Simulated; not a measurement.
## Th₃P₄ and a variant

Base: a structure deposited in the COD, ions relaxed with r2SCAN at fixed cell.

```xyz
14
Lattice="-4.3085 4.3085 4.3085 4.3085 -4.3085 4.3085 4.3085 4.3085 -4.3085" Properties=species:S:1:pos:R:3 pbc="T T T"
Th    3.2314    0.0000    2.1542
Th    2.1543    3.2314    0.0000
Th    1.0771    0.0000    6.4628
Th    6.4628    1.0771    0.0000
Th    0.0000    2.1543    3.2314
Th    0.0000    6.4627    1.0771
P     0.6746    0.6746    0.6746
P    -1.4797    1.4797    5.7882
P    -0.6746    3.6339    0.6746
P     5.7882   -1.4797    1.4797
P     0.6746   -0.6746    3.6339
P     2.8288    2.8288    2.8288
P     3.6339    0.6746   -0.6746
P     1.4797    5.7882   -1.4797
```

Atoms are numbered from 1 in the order listed; like atoms form one site, named after its first atom.

The numbers come from a DFT calculation (r2SCAN, plane waves and PAW, scalar-relativistic, 500 eV cutoff, Γ-centred 5×5×5 k-points, Fermi–Dirac smearing 0.02 eV).

Gradients in 10²¹ V/m²:

```csv
site,atoms,V_zz base,η base,V_zz variant,η variant
Th1,1,2.42,0.00,-2.17,0.85
Th2,2,2.42,0.00,-2.65,0.72
Th3,3,2.42,0.00,1.93,0.81
Th4,4,2.42,0.00,-2.66,0.63
Th5,5,2.42,0.00,1.83,0.47
Th6,6,2.42,0.00,-3.17,0.86
P7,7,-0.48,0.00,-0.53,0.15
P8,8,-0.48,0.00,-0.50,0.26
P9,9,-0.48,0.00,-0.59,0.52
P10,10,-0.48,0.00,-0.50,0.17
P11,11,-0.48,0.00,-0.53,0.20
P12,12,-0.48,0.00,-0.49,0.12
P13,13,-0.48,0.00,-0.48,0.14
P14,14,-0.48,0.00,-0.44,0.04
```

Question: Which change was made?
A. atom 9 (P) moved by 0.10 Å along (-0.068, -0.070, 0.022) Å
B. equal xy, yz and zx engineering shear strains of -1 %, ions at fixed fractional positions
C. z compressed by 3 %, ions at fixed fractional positions
D. volume scaled by 1.03, ions at fixed fractional positions

Answer: A. It leaves 14 symmetry-distinct sites where the base has 2, which no other option does. The largest change of V_zz along a kept axis is on Th5, from 2.42 to 1.83. The whole tensor moves most on Th6, by 3.92 along its most changed direction. In per cent, |V_zz| changes by -24 to -20 on Th (all sites that start above 0.5, bar those whose gradient vanishes or changes sign or whose main axis turns by over 40°). Where |V_zz| stays above 0.1 and the axes keep their order, η moves most on Th3, from 0.00 to 0.81. On Th1, Th2, Th4, Th6 the largest principal value lies along another axis in the second run, so the two V_zz can't be compared directly.

Spin–orbit coupling is left out, which shifts gradients on Th by tens of per cent. With a gap of 0.5 eV on this mesh, small gradients can still move by 0.1 × 10²¹ V/m² or more as the k-mesh gets denser.
For the variant: The atoms aren't relaxed after the move (largest force 0.7 eV/Å).

Run times: 5 timed runs behind this (inputs of 14 atoms) took 92 s to 9.7 min of wall time each (median 2.9 min), on one thread of Arm Neoverse V1. Launch command: `dft run input.yaml --threads 1 --pin off --max-ram 3072MiB --backend cpu --events-out ev --progress --plain --runs-dir out`. The hosts were shared, so the times are rough. The program was a development build.
